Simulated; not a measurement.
Input and command of a calculation (plane waves; scalar-relativistic PAW potentials unless the input names others):

```yaml
crystal:
  lattice:
    - [0.0, 3.271416542, 3.271416542]
    - [3.271416542, 0.0, 3.271416542]
    - [3.271416542, 3.271416542, 0.0]
  atoms:
    - { symbol: Li, position: [0.25, 0.25, 0.25] }
    - { symbol: Li, position: [0.75, 0.75, 0.75] }
    - { symbol: Li, position: [0.5, 0.5, 0.5] }
    - { symbol: Hg, position: [0.0, 0.0, 0.0] }
basis:
  ecutwfc: 420
kpoints:
  mp_grid: { grid: [12, 12, 12] }
hamiltonian:
  xc: pbe
scf:
  occupations: { method: gaussian, width: 0.1 }
  convergence: { dr2_threshold: 1.0e-20 }
  max_iter: 100
output:
  forces: true
  eigenvalues: true
  stress: true
```

```bash
dft run input.yaml --threads 1 --pin off --max-ram 2560MiB --backend cpu --events-out ev --progress --plain --runs-dir out
```

Abridged log:
```
Basis set: ecut = 420 eV, 1363 PW (Γ), exchange–correlation on 64×64×64 points (8 copies of the dense FFT grid, shifted against one another)
Bands: 19, of which v1, the nominal top of the filled ones, is band 15 counted from 1 (14 counted from 0)
Symmetry: 48 space group operations
k-points: 72 of 1728
SCF iter   1: F=—  HF=-14428.666497 eV  |F-HF|=—  |Δ(HF+E_count)|=         —  Δρ=1.21e-3  dr2=2.06e-3  ethr=1.77e-3  ⟨swp⟩=4.5  Hψ=5580  notcnv=0
SCF iter   2: F=—  HF=-14428.666594 eV  |F-HF|=—  |Δ(HF+E_count)|=   9.70e-5  Δρ=6.89e-4  dr2=7.42e-4  ethr=7.11e-6  ⟨swp⟩=1.9  Hψ=2175  notcnv=0
SCF iter   3: F=—  HF=-14428.666382 eV  |F-HF|=—  |Δ(HF+E_count)|=   2.13e-4  Δρ=2.07e-4  dr2=8.76e-5  ethr=2.56e-6  ⟨swp⟩=2.0  Hψ=1479  notcnv=0
SCF iter   4: F=—  HF=-14428.666341 eV  |F-HF|=—  |Δ(HF+E_count)|=   4.02e-5  Δρ=9.88e-5  dr2=7.25e-6  ethr=3.02e-7  ⟨swp⟩=2.0  Hψ=1797  notcnv=0  defer=2
SCF iter   5: F=—  HF=-14428.666339 eV  |F-HF|=—  |Δ(HF+E_count)|=   2.58e-6  Δρ=2.07e-5  dr2=4.16e-7  ethr=2.50e-8  ⟨swp⟩=2.1  Hψ=1834  notcnv=0  defer=1
SCF iter   6: F=—  HF=-14428.666340 eV  |F-HF|=—  |Δ(HF+E_count)|=   1.57e-6  Δρ=7.23e-6  dr2=7.48e-8  ethr=1.43e-9  ⟨swp⟩=2.1  Hψ=1817  notcnv=0
SCF iter   7: F=—  HF=-14428.666340 eV  |F-HF|=—  |Δ(HF+E_count)|=   2.68e-8  Δρ=1.79e-6  dr2=3.45e-9  ethr=2.58e-10  ⟨swp⟩=2.1  Hψ=1789  notcnv=0
SCF iter   8: F=—  HF=-14428.666340 eV  |F-HF|=—  |Δ(HF+E_count)|=  3.09e-10  Δρ=5.63e-7  dr2=4.15e-10  ethr=1.19e-11  ⟨swp⟩=2.0  Hψ=1503  notcnv=0
SCF iter   9: F=—  HF=-14428.666340 eV  |F-HF|=—  |Δ(HF+E_count)|=  6.91e-11  Δρ=1.10e-7  dr2=1.06e-11  ethr=1.43e-12  ⟨swp⟩=2.0  Hψ=1809  notcnv=0
SCF iter  10: F=—  HF=-14428.666340 eV  |F-HF|=—  |Δ(HF+E_count)|=  7.28e-12  Δρ=2.08e-8  dr2=2.77e-13  ethr=3.65e-14 (applied; sched 1.00e-12)  ⟨swp⟩=2.0  Hψ=1502  notcnv=0  defer=22
SCF iter  11: F=—  HF=-14428.666340 eV  |F-HF|=—  |Δ(HF+E_count)|=    0.00e0  Δρ=8.22e-9  dr2=4.82e-14  ethr=9.55e-16 (applied; sched 1.00e-12)  ⟨swp⟩=2.0  Hψ=1869  notcnv=0  defer=37
SCF iter  12: F=—  HF=-14428.666340 eV  |F-HF|=—  |Δ(HF+E_count)|=    0.00e0  Δρ=8.42e-10  dr2=3.27e-16  ethr=1.66e-16 (applied; sched 1.00e-12)  ⟨swp⟩=2.1  Hψ=2301  notcnv=0  defer=37
SCF iter  13: F=—  HF=-14428.666340 eV  |F-HF|=—  |Δ(HF+E_count)|=  1.82e-12  Δρ=1.67e-10  dr2=1.60e-17  ethr=1.13e-18 (applied; sched 1.00e-12)  ⟨swp⟩=3.0  Hψ=2209  notcnv=0  defer=37
SCF iter  14: F=—  HF=-14428.666340 eV  |F-HF|=—  |Δ(HF+E_count)|=    0.00e0  Δρ=2.59e-11  dr2=3.32e-19  ethr=9.19e-19 (applied; sched 1.00e-12)  ⟨swp⟩=1.0  Hψ=1331  notcnv=0  defer=37
SCF iter  15: F=—  HF=-14428.666340 eV  |F-HF|=—  |Δ(HF+E_count)|=  5.46e-12  Δρ=5.95e-12  dr2=2.99e-20  ethr=9.19e-19 (applied; sched 1.00e-12)  ⟨swp⟩=1.0  Hψ=1331  notcnv=0  defer=37
SCF iter  16: F=-14428.666340 eV  HF=-14428.666340 eV  |F-HF|=7.28e-12  |Δ(HF+E_count)|=    0.00e0  Δρ=2.39e-12  dr2=4.59e-21  ethr=1.00e-12  ⟨swp⟩=2.4  Hψ=2078  notcnv=0
SCF 1 converged in 16 iterations: F = -14428.666340 eV  dr2 = 4.59e-21
SCF converged after 16 iterations
Free energy (F): -14428.666340 eV
Harris-Foulkes:  -14428.666340 eV  (|F-HF|=7.28e-12)
Internal energy: -14428.658039 eV  (E = F + TS)
E sigma→0 (E₀):  -14428.662190 eV
Entropy (-TS):   -0.008301 eV (-2.075 meV/atom)
Fermi energy:    6.380506 eV
--- Forces (eV/Å), atoms counted from 1 ---
  atom   1  Li     0.00000000     0.00000000     0.00000000
  atom   2  Li     0.00000000     0.00000000     0.00000000
  atom   3  Li     0.00000000     0.00000000     0.00000000
  atom   4  Hg     0.00000000     0.00000000     0.00000000
--- Stress (GPa, compression-positive) ---
       -0.001986       0.000000       0.000000
        0.000000      -0.001986       0.000000
        0.000000       0.000000      -0.001986
  P = ⅓ Tr σ = -0.0020 GPa (-0.020 kbar)
```

One setting here is needlessly strict: a threshold far tighter than needed (scf.convergence.dr2_threshold: not typed → 1e-20). It leaves the result as it was and can only cost iterations: the run converged in 16 SCF iterations with an energy at zero smearing within 0.01 meV/atom of the reference's, pressure 0.00 GPa, largest force 0.000 eV/Å, no gap on the mesh. A reference run on usual settings, whose relaxation ended at this geometry, converged, and the end of its own relaxation has pressure 0.00 GPa, largest force 0.000 eV/Å, no gap on the mesh.

Time: 14 s on 1 thread of Arm Neoverse N1, on a shared host, peak memory 0.36 GiB.